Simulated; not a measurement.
Which state of NaNbO2 comes out lowest in this cell?

We look at NaNbO2: the coordinates of a database entry, unrelaxed (space group P6_3/mmc), with 8 atoms per cell. Forces or pressure are large there, so the entry is far from the computed equilibrium and may be faulty or of a sample under other conditions. Source: COD entry 1542166; it may be a high-temperature, high-pressure or metastable form.

```
CELL_PARAMETERS angstrom
2.95500 0.00000 0.00000
-1.47750 2.55911 0.00000
0.00000 0.00000 11.64700
ATOMIC_POSITIONS crystal
Nb 0.66667 0.33333 0.25000
Nb 0.33333 0.66667 0.75000
O 0.33333 0.66667 0.14180
O 0.66667 0.33333 0.64180
O 0.33333 0.66667 0.35820
O 0.66667 0.33333 0.85820
Na 0.00000 0.00000 0.00000
Na 0.00000 0.00000 0.50000
```

Atoms are numbered from 1 in the order listed.

The calculation used an electronic-structure code, DFT, PBE, PAW, plane waves, scalar-relativistic.

| Setting | Value |
| --- | --- |
| Plane-wave cutoff | 420 eV |
| k-point mesh | 8×8×2 (Γ-centred) |
| Occupations | Fermi–Dirac smearing, 0.02 eV |
| Valence electrons | 68 |

Gaps of semilocal functionals run low against measured ones.

“Lowest” means lowest among the runs made in this cell.

Plain SCF: the run stops at the first self-consistent solution.

Task: Predict the lowest-energy solution among 14 converged runs.

Result: Non-magnetic, a gap of 1.30 eV on the k-mesh.

Machine: 2 threads of Arm Neoverse V2, with other jobs on the host.

Task: About how long does the run “parallel moments scaled by 0.1, plain SCF [Nb1 0.10, Nb2 0.10 μB]” take there, and how much memory does it need?

Result: 4.7 s, 0.41 GiB (13 iterations, 20 k-points after symmetry).
